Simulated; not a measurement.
# CuO (P4/mmm): relaxation of cell and atoms with PBE

Aim: the relaxation of cell and atoms of CuO with PBE.

Program: an electronic-structure code. These are calculated values, not measurements. Logs are shortened: lines on timing, memory, paths and dates and some standing lists are left out, and cuts for length are marked.

## Step 1: Starting point

The structure is tetragonal, space group P4/mmm (No. 123). Conventional cell: a = 4.161 Å, b = 4.161 Å, c = 3.888 Å, α = 90.00°, β = 90.00°, γ = 90.00°. Around Cu (site symmetry mmm) lie 4 O at 1.94 to 2.08 Å. Cu (site symmetry 4/mmm) is surrounded by 6 O at 1.94 to 2.08 Å. O (site symmetry 4/mmm) has 6 Cu at 1.94 to 2.08 Å as nearest neighbours. O (site symmetry mmm) is surrounded by 4 Cu at 1.94 to 2.08 Å.

Measurements of this composition are mostly on another form, of space group No. 15.

## Step 2: Relaxation of cell and atoms, PBE, target pressure 30 GPa, at which the enthalpy is minimised

input.yaml reads:

```yaml
crystal:
  lattice:
    - [4.160937, 0.0, 0.0]
    - [0.0, 4.160937, 0.0]
    - [0.0, 0.0, 3.887643]
  atoms:
    - { symbol: Cu, position: [0.5, 0.0, 0.5] }
    - { symbol: Cu, position: [0.0, 0.5, 0.5] }
    - { symbol: Cu, position: [0.0, 0.0, 0.0] }
    - { symbol: O, position: [0.0, 0.0, 0.5] }
    - { symbol: O, position: [0.5, 0.0, 0.0] }
    - { symbol: O, position: [0.0, 0.5, 0.0] }
hamiltonian:
  xc: pbe
  pseudopotentials: { kind: paw }
kpoints:
  mp_grid: { grid: [7, 7, 7] }
scf:
  occupations: { method: fermi_dirac, width: 0.05 }
output:
  forces: true
  stress: true
  eigenvalues: true
relax:
  f_tol: 0.01
  max_steps: 40
  cell: { stress_tol: 0.05, p_target: 30.0 }
```

Potentials or basis: built-in PAW.

The run is started by

```
$ dft run input.yaml --threads 2 --pin off --max-ram 5632MiB --backend cpu --events-out ev --progress --plain --runs-dir out
```

What it wrote:

```text
Warning: RAYON_NUM_THREADS=2 ignored (pool sized by the plan → 2); use --threads N
Engine: dft, aarch64-unknown-linux-gnu
Pseudopotentials: kind: paw
Pseudopotential: Cu, paw, valence charge 19, recommended cutoff 420 eV (normal), Cu.paw
Pseudopotential: O, paw, valence charge 6, recommended cutoff 420 eV (normal), O.paw
Functional definition: PBE
  parameter kappa = 0.804
  parameter beta = 0.06672455060314922
  exchange = pbe_x(kappa = kappa, mu = beta*pi^2/3)
  correlation = pbe_c(beta = beta)
Crystal: 6 atoms, lattice volume = 67.308 Å³
Basis set: ecut = 420 eV, 1309 PW (Γ), exchange–correlation on 60×60×54 points (8 copies of the dense FFT grid, shifted against one another)
Bands: 45, of which v1, the nominal top of the filled ones, is band 38 counted from 1 (37 counted from 0)
Symmetry: 16 space group operations
Space group: P4/mmm (ITA 123), of the structure as read, at distance tolerance 4.1e-5 Å
k-points: 40 of 343
Non-local potential: Cu, projectors of the file, l = 0: 3, l = 1: 2, l = 2: 3, l = 3: 1
Non-local potential: O, projectors of the file, l = 0: 2, l = 1: 2, l = 2: 1
PAW form: soft (Blöchl's): semilocal exchange-correlation on the pseudo side does not see the compensation charge
PAW one-centre angular grid: Cu, 590 points (default); XC on 64 Gauss nodes
PAW one-centre angular grid: O, 110 points (default); XC on 64 Gauss nodes
Initial density: superposition of atomic densities (neutral atoms: chi_scale 0, normalization atom), corrected by the library's trained network
Initial wavefunctions: pseudopotential atomic-orbital guess
Functional: x = pbe(κ = 0.804, μ = 0.2195149727645171), c = pbe(β = 0.06672455060314922)
SCF iter   1: F=—  HF=-21572.179108 eV  |F-HF|=—  |Δ(HF+E_count)|=         —  Δρ=7.13e-3  dr2=2.94e-2  ethr=1.77e-3  ⟨swp⟩=6.1  Hψ=6403  notcnv=0  defer=5
preconditioner: auto → LDOS  [metal: Δε(μ)=0.016 eV  Ē_g=11.036 eV  σ=0.050 eV  W_gap=0.08  n_scr=26 (ndim 8)  ℏωp=32.3 eV  f_vac=0.127  D(μ)=3.55/eV (n_scr^D=30)  β→1.0]
SCF iter   2: F=—  HF=-21572.177680 eV  |F-HF|=—  |Δ(HF+E_count)|=   1.43e-3  Δρ=2.45e-3  dr2=2.02e-3  ethr=3.92e-5  ⟨swp⟩=2.0  Hψ=3042  notcnv=0  defer=65
SCF iter   3: F=—  HF=-21572.178759 eV  |F-HF|=—  |Δ(HF+E_count)|=   1.08e-3  Δρ=3.48e-3  dr2=4.73e-3  ethr=2.69e-6  ⟨swp⟩=2.0  Hψ=3362  notcnv=0  defer=65
SCF iter   4: F=—  HF=-21572.177560 eV  |F-HF|=—  |Δ(HF+E_count)|=   1.20e-3  Δρ=4.28e-4  dr2=1.10e-4  ethr=2.69e-6  ⟨swp⟩=2.0  Hψ=3107  notcnv=0  defer=65
SCF iter   5: F=—  HF=-21572.177557 eV  |F-HF|=—  |Δ(HF+E_count)|=   3.52e-6  Δρ=1.36e-4  dr2=9.66e-6  ethr=1.47e-7  ⟨swp⟩=2.4  Hψ=2494  notcnv=0  defer=65
SCF iter   6: F=—  HF=-21572.177472 eV  |F-HF|=—  |Δ(HF+E_count)|=   8.43e-5  Δρ=3.77e-5  dr2=8.26e-7  ethr=1.29e-8  ⟨swp⟩=2.1  Hψ=2779  notcnv=0  defer=65
SCF iter   7: F=—  HF=-21572.177472 eV  |F-HF|=—  |Δ(HF+E_count)|=   3.34e-8  Δρ=2.21e-5  dr2=2.50e-7  ethr=1.10e-9  ⟨swp⟩=1.2  Hψ=1753  notcnv=0  defer=65
SCF iter   8: F=-21572.177472 eV  HF=-21572.177472 eV  |F-HF|=9.54e-8  |Δ(HF+E_count)|=   1.11e-8  Δρ=1.32e-5  dr2=8.29e-8  ethr=1.33e-10  ⟨swp⟩=8.8  Hψ=6720  notcnv=0
SCF 1 converged in 8 iterations: F = -21572.177472 eV  dr2 = 8.29e-8
relax step   1: F+E_penalty+E_count = -21572.17747224 eV  Δ(F+E_penalty+E_count) = +0.000e0 eV  max|allowed force component| = 5.882e-28 eV/Å  Δτ_max = 0.0000 Å  P = +1.754 GPa  Ω = 67.308 Å³  (8 SCF iters, dr2 threshold 1.00e-7 eV, accepted)
Crystal: 6 atoms, lattice volume = 60.913 Å³
Basis set: ecut = 420 eV, 1221 PW (Γ), exchange–correlation on 60×60×54 points (8 copies of the dense FFT grid, shifted against one another)
Initial density: handed on by an earlier stage of this run
Initial wavefunctions: those handed on with the density
iter 1 solved again at ethr=4.39e-4 eV; its pass at ethr=3.10e-3 eV (dr2=3.29e-1 eV) is discarded
SCF iter   1: F=—  HF=-21571.879810 eV  |F-HF|=—  |Δ(HF+E_count)|=         —  Δρ=2.66e-2  dr2=3.31e-1  ethr=4.39e-4  ⟨swp⟩=1.5  Hψ=7746  notcnv=0
[... 77 lines left out ...]
SCF iter   1: F=—  HF=-21571.335693 eV  |F-HF|=—  |Δ(HF+E_count)|=         —  Δρ=5.13e-5  dr2=5.48e-7  ethr=7.18e-8  ⟨swp⟩=4.0  Hψ=11790  notcnv=0
preconditioner: auto → LDOS  [metal: Δε(μ)=0.094 eV  Ē_g=12.214 eV  σ=0.050 eV  W_gap=0.42  n_scr=26 (ndim 8)  ℏωp=35.0 eV  f_vac=0.087  D(μ)=2.20/eV (n_scr^D=18)  β→1.0]
SCF iter   2: F=—  HF=-21571.335481 eV  |F-HF|=—  |Δ(HF+E_count)|=   2.12e-4  Δρ=7.06e-5  dr2=1.41e-6  ethr=7.30e-10  ⟨swp⟩=2.5  Hψ=3388  notcnv=0
SCF iter   3: F=—  HF=-21571.335480 eV  |F-HF|=—  |Δ(HF+E_count)|=   3.32e-7  Δρ=2.20e-5  dr2=2.00e-7  ethr=7.30e-10  ⟨swp⟩=2.0  Hψ=3269  notcnv=0
SCF iter   4: F=—  HF=-21571.335480 eV  |F-HF|=—  |Δ(HF+E_count)|=   1.38e-8  Δρ=1.21e-5  dr2=6.42e-8  ethr=2.67e-10  ⟨swp⟩=2.8  Hψ=2852  notcnv=0
SCF iter   5: F=—  HF=-21571.335480 eV  |F-HF|=—  |Δ(HF+E_count)|=   4.14e-9  Δρ=1.14e-5  dr2=4.95e-8  ethr=8.56e-11  ⟨swp⟩=2.0  Hψ=3058  notcnv=0
SCF iter   6: F=—  HF=-21571.335480 eV  |F-HF|=—  |Δ(HF+E_count)|=   8.56e-9  Δρ=1.34e-6  dr2=6.21e-10  ethr=6.60e-11  ⟨swp⟩=2.0  Hψ=2487  notcnv=0
SCF iter   7: F=—  HF=-21571.335480 eV  |F-HF|=—  |Δ(HF+E_count)|=  1.06e-10  Δρ=7.03e-7  dr2=1.36e-10  ethr=1.00e-12  ⟨swp⟩=2.0  Hψ=2767  notcnv=0
SCF iter   8: F=-21571.335480 eV  HF=-21571.335480 eV  |F-HF|=1.82e-11  |Δ(HF+E_count)|=  1.46e-11  Δρ=1.62e-7  dr2=1.27e-11  ethr=1.00e-12  ⟨swp⟩=4.0  Hψ=6162  notcnv=0
SCF 8 converged in 8 iterations: F = -21571.335480 eV  dr2 = 1.27e-11
relax step   8: F+E_penalty+E_count = -21571.33548039 eV  Δ(F+E_penalty+E_count) = +7.707e-4 eV  max|allowed force component| = 3.124e-29 eV/Å  Δτ_max = 0.0000 Å  P = +29.996 GPa  Ω = 57.482 Å³  stress off target by 5.53e-3 GPa  SCF on the basis re-selected at this cell (its energy is not comparable with the rows above)  (8 SCF iters)
basis re-selected at this cell: Δ(F+E_penalty+E_count) = +7.707e-4 eV, ΔP = -0.012 GPa vs the last step (what re-selecting the basis moved, of the pressure what is left beyond the Pulay correction that the steps carried, after the strain that the cell walked since its last selection, with what the two solves' SCF thresholds leave and, on support functions, any second-order correction that the steps lacked; it is no measure of the basis error at this ecutwfc). This SCF's stress stands 5.53e-3 GPa from its target on what of the cell is left free (relax.cell.stress_tol is 5.00e-2 GPa) and its largest allowed force component is 3.12e-29 eV/Å (relax.f_tol is 1.00e-2 eV/Å): within both
SCF converged after 8 iterations
Free energy (F): -21571.335480 eV
Harris-Foulkes:  -21571.335480 eV  (|F-HF|=1.82e-11)
Internal energy: -21571.316295 eV  (E = F + TS)
E sigma→0 (E₀):  -21571.325888 eV
Entropy (-TS):   -0.019185 eV (-3.198 meV/atom)
Fermi energy:    12.976203 eV
--- Per-component energies (eV) ---
  E_band       = -1238.780094
  E_kinetic    = 1425.190594
  E_local      = -15117.955195  (includes V_loc(G=0)·N_el)
  E_nonlocal   = 1321.662915
  E_hartree    = 6608.369654
  E_xc         = -489.386087
  E_vxc        = -628.656051  (∫ρ·V_xc dr)
  E_paw        = -5460.265119  (= ΣΔE_a)
  E_vpaw       = -1455.770337  (= ΣTr[D̂ρ^β])
  E_aug_tail   = 0.008601  (compensation charges beyond the density's cutoff)
  E_ewald      = -9858.941660
  E_smearing   = -0.019185  (= −TS)
  E_closure    = -0.000000  (closes the sum)
  Σ components = -21571.335480   (vs F -21571.335480, Δ=0.00e0)
--- Forces (eV/Å), atoms counted from 1 ---
  atom   1  Cu     0.00000000    -0.00000000     0.00000000
  atom   2  Cu     0.00000000    -0.00000000     0.00000000
  atom   3  Cu     0.00000000    -0.00000000     0.00000000
  atom   4  O      0.00000000    -0.00000000     0.00000000
  atom   5  O      0.00000000     0.00000000     0.00000000
  atom   6  O      0.00000000    -0.00000000     0.00000000
  max |Σ_I F_I| component: 3.97e-29 eV/Å
--- Stress (GPa, compression-positive) ---
       29.994469       0.000000      -0.000000
        0.000000      29.994469       0.000000
       -0.000000       0.000000      29.999383
  P = ⅓ Tr σ = 29.9961 GPa (299.961 kbar)
--- Band table (eV; the first three rows and the last of 40) ---
  k-point 0: bands = ["-100.1348", "-99.5905", "-99.5869", "-57.5314", "-57.5314", "-57.4748", "-57.0895", "-57.0895", "-57.0310", "-57.0276", "-56.8252", "-56.8252", "-8.2691", "-5.7273", "-4.9559", "5.7981", "6.0653", "6.0653", "8.9233", "8.9233", "9.1862", "9.2719", "9.2798", "9.2798", "9.3777", "9.7256", "10.1103", "10.1663", "10.2814", "10.5527", "10.5527", "10.7995", "10.9186", "10.9186", "11.1871", "11.3011", "11.3011", "11.3114", "11.5518", "14.4224", "20.1012", "21.7869", "22.4454", "22.4454", "24.7091"]
  k-point 1: bands = ["-100.1348", "-99.5905", "-99.5869", "-57.5313", "-57.5313", "-57.4747", "-57.0895", "-57.0895", "-57.0312", "-57.0276", "-56.8252", "-56.8252", "-8.1956", "-5.7501", "-4.9131", "5.5952", "6.0934", "6.0934", "8.3648", "8.3648", "8.5328", "8.6451", "9.2183", "9.2898", "9.8068", "9.8068", "10.0780", "10.3229", "10.3229", "10.4197", "10.7980", "10.9358", "10.9358", "11.0046", "11.1872", "11.6517", "11.6517", "11.7325", "11.8215", "15.0147", "20.3943", "22.1796", "22.1796", "22.1955", "23.5408"]
  k-point 2: bands = ["-100.1348", "-99.5905", "-99.5869", "-57.5311", "-57.5311", "-57.4744", "-57.0897", "-57.0897", "-57.0316", "-57.0276", "-56.8252", "-56.8252", "-8.0155", "-5.8180", "-4.8143", "5.2826", "6.1773", "6.1773", "7.1708", "7.6618", "7.7587", "7.7587", "9.3012", "9.3249", "9.9363", "9.9363", "9.9945", "10.3753", "10.3753", "10.5106", "10.7536", "11.0923", "11.0923", "11.1875", "11.6362", "11.9925", "12.1475", "12.1475", "12.5474", "16.4001", "20.8797", "21.6270", "21.6270", "22.7504", "23.2990"]
  k-point 39: bands = ["-100.1348", "-99.5888", "-99.5886", "-57.5315", "-57.5315", "-57.4754", "-57.1033", "-57.0742", "-57.0294", "-57.0292", "-56.8389", "-56.8129", "-7.4267", "-5.1094", "-5.0462", "3.8340", "4.2522", "4.2537", "6.6723", "6.7797", "6.8658", "6.8907", "7.1141", "10.0522", "10.1205", "10.1615", "10.4496", "10.5844", "10.5932", "10.7297", "11.2528", "11.5356", "11.7931", "12.2551", "12.9527", "13.9735", "14.3339", "14.3533", "14.4962", "14.6335", "20.4934", "21.8025", "21.8145", "22.9001", "22.9411"]
--- Relaxed structure (6 steps of the walk, 6 accepted, 2 SCFs on fresh bases) ---
  F+E_penalty+E_count = -21571.33548039 eV   max|allowed force component| = 3.124e-29 eV/Å   (the final SCF, on the basis selected at the relaxed cell)
  cell:  # Å, volume = 57.4824 Å³
    - [3.8617441551996867, -3.693828082885377e-35, -3.8908051502191675e-33]
    - [-3.693828082885377e-35, 3.8617441551996867, 1.5267822742592891e-33]
    - [-5.844035003036542e-33, 1.4265018723062153e-33, 3.854499816264299]
  atoms:
    - { symbol: Cu, position: [0.5, -1.838179695907521e-34, 0.5000000000000001] }
    - { symbol: Cu, position: [-1.3809852312139322e-33, 0.5, 0.5000000000000001] }
    - { symbol: Cu, position: [1.6995628663800687e-33, 7.871025189689253e-35, 1.2030168897894195e-35] }
    - { symbol: O, position: [-2.3721558305219678e-34, 8.160312486094378e-35, 0.5000000000000001] }
    - { symbol: O, position: [0.5, -1.7586256893961135e-34, -4.834644283630942e-35] }
    - { symbol: O, position: [4.964893224552839e-34, 0.5, 2.596323314424891e-35] }
```

It took 34 s on 2 threads of Arm Neoverse V1, shared host; peak memory 0.4 GiB.

What came out:

- Free energy: -21571.3355 eV
- Relaxed volume: 9.58 Å³/atom
- Relaxed cell: a = 3.862 Å, b = 3.862 Å, c = 3.854 Å, α = 90.00°, β = 90.00°, γ = 90.00°
- Space group after relaxing (to 0.05 Å): P4/mmm (No. 123)
- Energy change on relaxing (the enthalpy is what falls): +140.3 meV/atom
- Ionic steps: 8
- Pressure after relaxing: 30.0 GPa
- Band gap on the k mesh: none (metal or under the smearing width)

The path:
| step | energy change (eV) | largest force (eV/Å) | volume (Å³) |
| --- | --- | --- | --- |
| 1 | 0.0000 | 0.0000 | 67.31 |
| 2 | 0.3461 | 0.0000 | 60.91 |
| 3 | 0.9789 | 0.0000 | 56.72 |
| 4 | 0.7902 | 0.0000 | 57.65 |
| 5 | 0.7951 | 0.0000 | 57.62 |
| 6 | 0.8164 | 0.0000 | 57.62 |
| 7 | 0.8412 | 0.0000 | 57.48 |
| 8 | 0.8420 | 0.0000 | 57.48 |

Final structure:
```cif
data_structure
_symmetry_space_group_name_H-M 'P 1'
_symmetry_Int_Tables_number 1
_cell_length_a 3.8617
_cell_length_b 3.8617
_cell_length_c 3.8545
_cell_angle_alpha 90.000
_cell_angle_beta 90.000
_cell_angle_gamma 90.000
_cell_volume 57.48
loop_
_atom_site_label
_atom_site_type_symbol
_atom_site_fract_x
_atom_site_fract_y
_atom_site_fract_z
_atom_site_occupancy
Cu1 Cu 0.50000 0.00000 0.50000 1
Cu2 Cu 0.00000 0.50000 0.50000 1
Cu3 Cu 0.00000 0.00000 0.00000 1
O1 O 0.00000 0.00000 0.50000 1
O2 O 0.50000 0.00000 0.00000 1
O3 O 0.00000 0.50000 0.00000 1
```

Levels at points of the mesh, in eV from the Fermi level:
```
           k point  band 34  band 35  band 36  band 37  band 38  band 39  band 40  band 41  band 42  band 43
(0.00, 0.00, 0.00)    -2.06    -1.79    -1.68    -1.68    -1.66    -1.42     1.45     7.12     8.81     9.47
```

Caveat: the plane-wave basis is chosen anew once the cell has moved, so the energies of steps on either side of that aren't comparable; the pressure holds a Pulay correction of +0.7 GPa for the finite cutoff; an odd number of electrons without spin polarisation forces a metal; a magnetic or distorted state may lie lower; the run has no spin polarisation; semilocal functionals often make such compounds metallic where correlation or magnetic order opens a gap, which also shifts bond lengths. With open d or f shells a metallic result of PBE can be an artefact of self-interaction; +U or a hybrid may open a gap.
